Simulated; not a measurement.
Computed with an electronic-structure code, DFT, PBEsol, PAW with the program's default frozen-core files, scalar-relativistic.

Each compound is held at the geometry listed; prototypes and MP cells needn't be known phases (conventional cell, sites, settings):

YRh: Pm-3m, a = 3.41 Å, b = 3.41 Å, c = 3.41 Å, α = 90.00°, β = 90.00°, γ = 90.00°; Y 1b (0.500 0.500 0.500), Rh 1a (0.000 0.000 0.000); COD 2310893, reported; 11×11×11 k mesh, smearing 0.05 eV, no spin
GdRh: Pm-3m, a = 3.45 Å, b = 3.45 Å, c = 3.45 Å, α = 90.00°, β = 90.00°, γ = 90.00°; Gd 1a (0.000 0.000 0.000), Rh 1b (0.500 0.500 0.500); MP-relaxed cell mp-1742; 10×10×10 k mesh, smearing 0.03 eV, cell moment 7.0 μB from parallel starts
NbRh: Pmma, a = 4.58 Å, b = 2.83 Å, c = 4.92 Å, α = 90.00°, β = 90.00°, γ = 90.00°; Nb 2e (0.750 0.000 0.200), Rh 2f (0.750 0.500 0.688); MP-relaxed cell mp-11515; 7×12×7 k mesh, smearing 0.03 eV, no spin
ZrRh: Pm-3m, a = 3.30 Å, b = 3.30 Å, c = 3.30 Å, α = 90.00°, β = 90.00°, γ = 90.00°; Zr 1b (0.500 0.500 0.500), Rh 1a (0.000 0.000 0.000); COD 1523579, reported; 11×11×11 k mesh, smearing 0.05 eV, no spin

Semilocal functionals without a Hubbard term describe localised f shells poorly; where the shell is localised, the real material differs.

Semilocal functionals give too small gaps and can close them; gaps under 0.4 eV may also close off the mesh.

Spin–orbit coupling is left out, though it moves levels of the heavy atoms by tenths of an eV or more.

Task: Order by the Bader charge on Rh, lowest value first.
A. ZrRh (Pm-3m)
B. NbRh (Pmma)
C. GdRh (Pm-3m)
D. YRh (Pm-3m)

Result: D (-1.49 e), A (-1.43 e), C (-1.30 e), B (-1.00 e).

Cost: 4 timed runs behind this (inputs of 2 to 4 atoms) took 14 to 44 s of wall time each, on one thread of Arm Neoverse V1 or Intel Xeon 6975P-C (Granite Rapids), where recorded. Launch command of the longest: `dft run input.yaml --threads 1 --pin off --max-ram 4096MiB --backend cpu --events-out ev --progress --plain --runs-dir out`. Some hosts were shared with other jobs. The program was a development build.
